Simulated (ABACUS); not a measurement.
PrO:

```
Pr O
1.0
     0.00000    2.53937    2.53937
     2.53937    0.00000    2.53937
     2.53937    2.53937    0.00000
Pr O
1 1
Direct
  0.00000 0.00000 0.00000
  0.50000 0.50000 0.50000
```

The cell comes from a database or a generator and needn't be the stable form of this composition.

| Property | Result |
| --- | --- |
| Program | ABACUS 3.10.1 |
| Task | single point |
| Functional | PBE |
| Potentials or basis | PseudoDojo NC SR 0.4.1 PBE standard, lanthanides 3+ (f in core) |
| Cutoff | 1361 eV |
| Density cutoff | 5442 eV |
| Basis | DZP LCAO (the cutoffs set its grid) |
| k mesh | 9 × 9 × 9 |
| Occupations | fermi-dirac, width 0.05 eV |
| Spin | collinear spin, ferromagnetic start |
| Starting moments | [1.0, 1.0] μB |

On this cell: largest force zero by symmetry; net moment 0.00 μB per cell; band gap on the k mesh none (metal or under the smearing width).

The same run follows on a disturbed copy (atoms moved at random, drawn with an rms of 0.05 Å):

```
Pr O
1.0
     0.00000    2.53937    2.53937
     2.53937    0.00000    2.53937
     2.53937    2.53937    0.00000
Pr O
1 1
Direct
  0.01074 0.99265 0.01156
  0.50782 0.49446 0.48979
```

Question: What changes?

Answer: The energy (extrapolated to zero smearing) moves by +11.3 meV/atom; largest force 0.559 eV/Å; net moment 0.00 μB per cell; band gap on the k mesh none (metal or under the smearing width).

Forces on the atoms (eV/Å):
```
Pr  -0.350 -0.435 -0.019
O    0.350  0.435  0.019
```

Caveats: the atomic orbitals were generated for these runs and aren't a published set; the magnetic or orbital state may not be the lowest; all typed moments are zero, and the program then starts from 1 μB on every atom; spin-orbit coupling is left out, which moves the levels of the heavy elements; the 4f electrons are frozen in the core as for a trivalent ion, so they carry no moment and show no levels; the basis of atomic orbitals isn't converged, which shifts pressures, moduli and gaps.

Timing: of two timed runs behind this (PBE single point; inputs of 2 atoms), the shorter needed 15 s of wall time and the longer 28 s, on 4 MPI ranks of Intel Xeon Platinum 8581C (Emerald Rapids). Launch command: `OMP_NUM_THREADS=1 mpirun -np 4 abacus > log`. The hosts were shared with other jobs.
